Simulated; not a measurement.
# Sn: convergence with LAPW's plane-wave cutoff

Aim: hold Sn and all else fixed and vary LAPW's plane-wave cutoff, to see how far energy and properties move.

Computed with an electronic-structure code (DFT, PBE, all-electron LAPW, scalar-relativistic, unless a step's input says otherwise).

**What is known from experiment.**

Gray tin (α-Sn): measured properties of the diamond-structure phase

In gray tin each atom is bound covalently to four tetrahedral neighbours in the diamond structure (Fd-3m), and reference works give a cubic lattice constant of 6.4892 Å at room temperature [4] and a density of 5.75 g/cm³ [7]. This open structure is the stable one only below the transition to metallic white tin at 286.2 K, so gray tin at room temperature is metastable.

The two phases lie close in energy. Forming gray tin from white tin at the transition has a compiled enthalpy of −2.25 kJ/mol [2]. That figure includes the thermal and zero-point energies of both phases, whose difference is not negligible beside so small a quantity, and it should not be equated with a static energy difference.

The lattice vibrations were measured on a bulk crystal at 90 K by inelastic neutron scattering, and the frequencies are quoted here from a compilation. The optical mode at Γ lies at 6.00 ± 0.06 THz [1]. At X the modes are TA 1.25 ± 0.06, LA/LO 4.67 ± 0.06 and TO 5.51 ± 0.08 THz; at L they are TA 1.00 ± 0.04, LA 4.15 ± 0.04, LO 4.89 ± 0.08 and TO 5.74 ± 0.12 THz [1]. The compiled molar heat capacity at constant pressure is 19.09 J/(mol K) at 100 K [1] and 25.656 J/(mol K) at the transition [2]. A compiled standard entropy of 44.8 J/(mol K) [8] is slightly above the usual value, near 44.

The bonding leaves no gap between filled and empty states: the compiled band gap at 300 K is 0.0 eV [6], as expected of a zero-gap semimetal. The light electron at Γ8 has a density-of-states mass of 0.0236 ± 0.0002 m₀ at 1.3 K [10]. Interband magnetoreflection gives hole masses of 0.195 m₀ at Γ8 and 0.058 m₀ at Γ7 [10]. Infrared reflectance at room temperature gives a high-frequency dielectric constant of 24 [9].

At higher energies, reflectance shows a valence-band splitting of 0.47 eV in the E1 peak [14]. The same compilation places the X4 to X1 transition at 3.5 eV at room temperature [14], but this is an old assignment of the E2 peak, and the number is safer as a peak position than as a level separation at X.

One value comes from a strained film. For 20 nm of α-Sn grown by molecular-beam epitaxy on InSb(100), under about 0.22 % in-plane compression, conversion electron Mössbauer spectroscopy at room temperature gives a ¹¹⁹Sn isomer shift of 2.13 ± 0.01 mm/s relative to SnO₂ [5]. The α-Sn peak dominates the spectra, with a small SnO₂ peak beside it [5].

Some values filed under gray tin belong to white tin and are no test of the diamond structure. Among them are the superconducting critical temperature of 3.722 ± 0.001 K [13], the resistivity of 11.4 × 10⁻⁶ Ω cm at 20 °C [11] and the sublimation enthalpy of 301.2 ± 1.7 kJ/mol at 298.15 K [3]. A linear expansion coefficient of 21.2 × 10⁻⁶ /K at room temperature [12] probably belongs there too, since gray tin expands far less.

Sources

[1] a printed reference work, on heat capacities and phonon frequencies of group IV semiconductors
[2] a printed reference work, on thermodynamic properties of polymorphic elements and minerals
[3] a printed reference work, on standard thermochemical values of elements and compounds
[4] a printed reference work, on crystal structure and properties of common semiconductors
[5] "Structural and electronic properties of the pure and stable elemental 3D topological Dirac semimetal $\alpha$-Sn" (2019, arXiv:1912.01470)
[6] a printed reference work, on band gaps and properties of common semiconductors
[7] a printed reference work, on properties of elemental and III-V semiconductors
[8] a printed reference work, on standard thermodynamic properties of inorganic and organic substances
[9] a printed reference work, on dielectric, optical and structural data of semiconductors
[10] a printed reference work, on effective masses and transport in group IV semiconductors
[11] a printed reference work, on electrical resistivities of metals, alloys and insulators
[12] a printed reference work, on dielectric and thermal expansion data for electronic materials
[13] a printed reference work, on critical temperatures and properties of superconducting elements
[14] a printed reference work, on interband reflectance and modulation spectroscopy of semiconductors

This is context; the session makes no direct comparison.

## 1. Starting point

The structure is cubic, space group Fd-3m (No. 227). Conventional cell: a = 6.491 Å, b = 6.491 Å, c = 6.491 Å, α = 90.00°, β = 90.00°, γ = 90.00°. Around Sn (site symmetry -43m) lie 4 Sn at 2.81 Å.

As a file:

```cif
data_structure
_symmetry_space_group_name_H-M 'Fd-3m:1'
_symmetry_Int_Tables_number 227
_cell_length_a 6.4912
_cell_length_b 6.4912
_cell_length_c 6.4912
_cell_angle_alpha 90.000
_cell_angle_beta 90.000
_cell_angle_gamma 90.000
_cell_volume 273.51
loop_
_atom_site_label
_atom_site_type_symbol
_atom_site_symmetry_multiplicity
_atom_site_Wyckoff_symbol
_atom_site_fract_x
_atom_site_fract_y
_atom_site_fract_z
_atom_site_occupancy
Sn1 Sn 8 a 0.50000 0.00000 0.50000 1
```

The file gives the conventional cell by its symmetry; the runs use the cell typed in the input.

The geometry is a database entry used as it stands. It may stem from high pressure or temperature, or be incomplete, so it serves as a test cell.

Atoms are numbered in the order of the input: Sn1, Sn2.

## 2. With plane-wave cutoff typed as 120 eV

Input file input.yaml:

```yaml
crystal:
  lattice:
    - [0.0, 3.2456, 3.2456]
    - [3.2456, 0.0, 3.2456]
    - [3.2456, 3.2456, 0.0]
  atoms:
    - { symbol: Sn, position: [0.5, 0.5, 0.5] }
    - { symbol: Sn, position: [0.75, 0.75, 0.75] }
kpoints:
  mp_grid: { grid: [9, 9, 9] }
scf:
  occupations: { method: fermi_dirac, width: 0.03 }
hamiltonian:
  xc: pbe
  pseudopotentials: { kind: all_electron, lapw: { basis_error: 0.00025 } }
output:
  forces: true
  stress: true
  eigenvalues: true
basis:
  ecutwfc: 120
```

Run with:

```console
$ dft run input.yaml --threads 1 --pin off --max-ram 2048MiB --backend cpu --events-out ev --progress --plain --runs-dir out
```

Log, cut to the lines that bear on the results:

```text
LAPW: plane waves up to 5.612 Å⁻¹, error target 2.5e-4 eV per atom; small_component_spin mean_spin; the cutoff is typed (target and bands ask for 294.0 eV, largest radius times wave number 7.9, largest estimated error of a free atom 1.0e-1 eV); Sn in spheres of 1.405 Å, 22 of its [...]
Pseudopotentials: kind: all_electron
Pseudopotential: Sn, LAPW, valence charge 22, Koelling and Harmon's equation, gaussian nucleus
Functional definition: PBE
[...]
Crystal: 2 atoms, lattice volume = 68.378 Å³
Basis set: ecut = 120.00000000000003 eV, 181 PW (Γ), exchange–correlation at level 2
Bands: 27, of which v1, the nominal top of the filled ones, is band 22 counted from 1 (21 counted from 0)
Symmetry: 48 space group operations
Space group: Fd-3m (ITA 227), of the structure as read, at distance tolerance 4.1e-5 Å
k-points: 35 of 729
[...]
SCF iter   1: F=—  HF=-336178.709277 eV  |F-HF|=—  |Δ(HF+E_count)|=         —  Δρ=1.83e-2  dr2=3.01e-1  ethr=6.80e-4  ⟨swp⟩=2.9  Hψ=6074  notcnv=0
[...]
the basis was enlarged: its passes take 498.5 KiB over the memory plan, 1 of 1 planned eigensolver slots
[...]
SCF iter   6: F=-336178.666927 eV  HF=-336178.666927 eV  |F-HF|=7.75e-8  |Δ(HF+E_count)|=   3.46e-6  Δρ=5.78e-6  dr2=2.52e-8  ethr=2.65e-9  ⟨swp⟩=3.0  Hψ=2771  notcnv=0
[...]
the basis misses lapw.basis_error, or isn't shown to meet it; the report's basis errors tell why
SCF converged after 6 iterations
Free energy (F): -336178.666927 eV
[...]
E sigma→0 (E₀):  -336178.666656 eV
Entropy (-TS):   -0.000542 eV (-0.271 meV/atom)
Fermi energy:    10.146634 eV
[...]
--- Forces (eV/Å), atoms counted from 1 ---
  atom   1  Sn    -0.00000000     0.00000000     0.00000000
  atom   2  Sn    -0.00000000     0.00000000     0.00000000
[...]
--- Stress (GPa, compression-positive) ---
        3.828952      -0.000000       0.000000
       -0.000000       3.828952      -0.000000
        0.000000      -0.000000       3.828952
  P = ⅓ Tr σ = 3.8290 GPa (38.290 kbar)
--- Band table (eV; the first three rows and the last of 35) ---
[...]
```

It took 6.7 s on 1 thread of Arm Neoverse V2, shared host; peak memory 0.29 GiB.

Result: pressure 3.83 GPa; no gap.

## 3. With plane-wave cutoff typed as 150 eV

input.yaml: that of step 2 with these lines changed.

```diff
@@ -20,2 +20,2 @@
 basis:
-  ecutwfc: 120
+  ecutwfc: 150
```

Run with:

```console
$ dft run input.yaml --threads 1 --pin off --max-ram 2048MiB --backend cpu --events-out ev --progress --plain --runs-dir out
```

Log, cut to the lines that bear on the results:

```text
LAPW: plane waves up to 6.275 Å⁻¹, error target 2.5e-4 eV per atom; small_component_spin mean_spin; the cutoff is typed (target and bands ask for 294.0 eV, largest radius times wave number 8.8, largest estimated error of a free atom 2.8e-2 eV); Sn in spheres of 1.405 Å, 22 of its [...]
Pseudopotentials: kind: all_electron
Pseudopotential: Sn, LAPW, valence charge 22, Koelling and Harmon's equation, gaussian nucleus
Functional definition: PBE
[...]
Crystal: 2 atoms, lattice volume = 68.378 Å³
Basis set: ecut = 150 eV, 283 PW (Γ), exchange–correlation at level 2
Bands: 27, of which v1, the nominal top of the filled ones, is band 22 counted from 1 (21 counted from 0)
Symmetry: 48 space group operations
Space group: Fd-3m (ITA 227), of the structure as read, at distance tolerance 4.1e-5 Å
k-points: 35 of 729
[...]
the basis was enlarged: its passes take 280.5 KiB over the memory plan, 1 of 1 planned eigensolver slots
[...]
SCF iter   6: F=-336178.776803 eV  HF=-336178.776802 eV  |F-HF|=7.70e-8  |Δ(HF+E_count)|=   3.39e-6  Δρ=5.77e-6  dr2=2.50e-8  ethr=2.60e-9  ⟨swp⟩=3.0  Hψ=2771  notcnv=0
[...]
the basis misses lapw.basis_error, or isn't shown to meet it; the report's basis errors tell why
SCF converged after 6 iterations
Free energy (F): -336178.776803 eV
[...]
E sigma→0 (E₀):  -336178.776530 eV
Entropy (-TS):   -0.000545 eV (-0.272 meV/atom)
Fermi energy:    10.146415 eV
[...]
--- Forces (eV/Å), atoms counted from 1 ---
  atom   1  Sn     0.00000000     0.00000000     0.00000000
  atom   2  Sn     0.00000000    -0.00000000    -0.00000000
[...]
--- Stress (GPa, compression-positive) ---
        3.352429      -0.000000       0.000000
       -0.000000       3.352429      -0.000000
        0.000000      -0.000000       3.352429
  P = ⅓ Tr σ = 3.3524 GPa (33.524 kbar)
--- Band table (eV; the first three rows and the last of 35) ---
[...]
```

Run time: 7.5 s. Hardware: 1 thread of Arm Neoverse V2, shared host; peak memory 0.3 GiB.

This run gives: pressure 3.35 GPa; no gap.

## 4. With plane-wave cutoff typed as 180 eV

input.yaml: that of step 3 with these lines changed.

```diff
@@ -20,2 +20,2 @@
 basis:
-  ecutwfc: 150
+  ecutwfc: 180
```

Run with:

```console
$ dft run input.yaml --threads 1 --pin off --max-ram 2048MiB --backend cpu --events-out ev --progress --plain --runs-dir out
```

Log, cut to the lines that bear on the results:

```text
LAPW: plane waves up to 6.873 Å⁻¹, error target 2.5e-4 eV per atom; small_component_spin mean_spin; the cutoff is typed (target and bands ask for 294.0 eV, largest radius times wave number 9.7, largest estimated error of a free atom 8.2e-3 eV); Sn in spheres of 1.405 Å, 22 of its [...]
Pseudopotentials: kind: all_electron
Pseudopotential: Sn, LAPW, valence charge 22, Koelling and Harmon's equation, gaussian nucleus
Functional definition: PBE
[...]
Crystal: 2 atoms, lattice volume = 68.378 Å³
Basis set: ecut = 180 eV, 339 PW (Γ), exchange–correlation at level 2
Bands: 27, of which v1, the nominal top of the filled ones, is band 22 counted from 1 (21 counted from 0)
Symmetry: 48 space group operations
Space group: Fd-3m (ITA 227), of the structure as read, at distance tolerance 4.1e-5 Å
k-points: 35 of 729
[...]
the basis was enlarged: its passes take 282.3 KiB over the memory plan, 1 of 1 planned eigensolver slots
[...]
SCF iter   6: F=-336178.805364 eV  HF=-336178.805364 eV  |F-HF|=7.64e-8  |Δ(HF+E_count)|=   3.40e-6  Δρ=5.77e-6  dr2=2.49e-8  ethr=2.61e-9  ⟨swp⟩=3.0  Hψ=2771  notcnv=0
[...]
the basis misses lapw.basis_error, or isn't shown to meet it; the report's basis errors tell why
SCF converged after 6 iterations
Free energy (F): -336178.805364 eV
[...]
E sigma→0 (E₀):  -336178.805091 eV
Entropy (-TS):   -0.000545 eV (-0.273 meV/atom)
Fermi energy:    10.146438 eV
[...]
--- Forces (eV/Å), atoms counted from 1 ---
  atom   1  Sn     0.00000000     0.00000000     0.00000000
  atom   2  Sn    -0.00000000     0.00000000     0.00000000
[...]
--- Stress (GPa, compression-positive) ---
        3.236168       0.000000       0.000000
        0.000000       3.236168       0.000000
        0.000000       0.000000       3.236168
  P = ⅓ Tr σ = 3.2362 GPa (32.362 kbar)
--- Band table (eV; the first three rows and the last of 35) ---
[...]
```

It took 9 s on 1 thread of Arm Neoverse V2, shared host; peak memory 0.31 GiB.

In short: pressure 3.24 GPa; no gap.

## 5. With plane-wave cutoff typed as 220 eV

input.yaml: that of step 4 with these lines changed.

```diff
@@ -20,2 +20,2 @@
 basis:
-  ecutwfc: 180
+  ecutwfc: 220
```

Run with:

```console
$ dft run input.yaml --threads 1 --pin off --max-ram 2048MiB --backend cpu --events-out ev --progress --plain --runs-dir out
```

Log, cut to the lines that bear on the results:

```text
LAPW: plane waves up to 7.599 Å⁻¹, error target 2.5e-4 eV per atom; small_component_spin mean_spin; the cutoff is typed (target and bands ask for 294.0 eV, largest radius times wave number 10.7, largest estimated error of a free atom 1.8e-3 eV); Sn in spheres of 1.405 Å, 22 of its [...]
Pseudopotentials: kind: all_electron
Pseudopotential: Sn, LAPW, valence charge 22, Koelling and Harmon's equation, gaussian nucleus
Functional definition: PBE
[...]
Crystal: 2 atoms, lattice volume = 68.378 Å³
Basis set: ecut = 220.00000000000003 eV, 531 PW (Γ), exchange–correlation at level 2
Bands: 27, of which v1, the nominal top of the filled ones, is band 22 counted from 1 (21 counted from 0)
Symmetry: 48 space group operations
Space group: Fd-3m (ITA 227), of the structure as read, at distance tolerance 4.1e-5 Å
k-points: 35 of 729
[...]
the basis was enlarged: its passes take 282.3 KiB over the memory plan, 1 of 1 planned eigensolver slots
[...]
SCF iter   6: F=-336178.814571 eV  HF=-336178.814571 eV  |F-HF|=7.64e-8  |Δ(HF+E_count)|=   3.41e-6  Δρ=5.78e-6  dr2=2.49e-8  ethr=2.62e-9  ⟨swp⟩=3.0  Hψ=2771  notcnv=0
[...]
the basis misses lapw.basis_error, or isn't shown to meet it; the report's basis errors tell why
SCF converged after 6 iterations
Free energy (F): -336178.814571 eV
[...]
E sigma→0 (E₀):  -336178.814298 eV
Entropy (-TS):   -0.000545 eV (-0.273 meV/atom)
Fermi energy:    10.146447 eV
[...]
--- Forces (eV/Å), atoms counted from 1 ---
  atom   1  Sn    -0.00000000     0.00000000    -0.00000000
  atom   2  Sn    -0.00000000    -0.00000000     0.00000000
[...]
--- Stress (GPa, compression-positive) ---
        3.200781      -0.000000       0.000000
       -0.000000       3.200781      -0.000000
        0.000000      -0.000000       3.200781
  P = ⅓ Tr σ = 3.2008 GPa (32.008 kbar)
--- Band table (eV; the first three rows and the last of 35) ---
[...]
```

Run time: 10 s. Hardware: 1 thread of Arm Neoverse V2, shared host; peak memory 0.33 GiB.

This run gives: pressure 3.20 GPa; no gap.

## 6. All runs together

| cutoff (eV) | energy from the last row (meV/atom) | pressure (GPa) | SCF cycles, by the record's count | time |
| --- | --- | --- | --- | --- |
| 120 | 73.82 | 3.83 | 6 | 6.7 s |
| 150 | 18.88 | 3.35 | 6 | 7.5 s |
| 180 | 4.60 | 3.24 | 6 | 9 s |
| 220 | 0.00 | 3.20 | 6 | 10 s |

Energies are those extrapolated to zero smearing.

## 7. What came out

| quantity | value |
| --- | --- |
| energy error of the loosest run (LAPW) | 73.8 meV/atom |
| within 1 meV/atom from | no run before the tightest |
| pressure, lowest to highest (LAPW) | 3.20 to 3.83 GPa |

**Reading.** The loosest usable run is off by 73.8 meV/atom from the tightest; even the run before the tightest is more than 1 meV/atom away, so the sweep hasn't shown convergence. The energy falls at every step, as a growing basis should make it. The pressure spans 0.63 GPa (LAPW). The tightest run took 10 s against 6.7 s for the loosest.
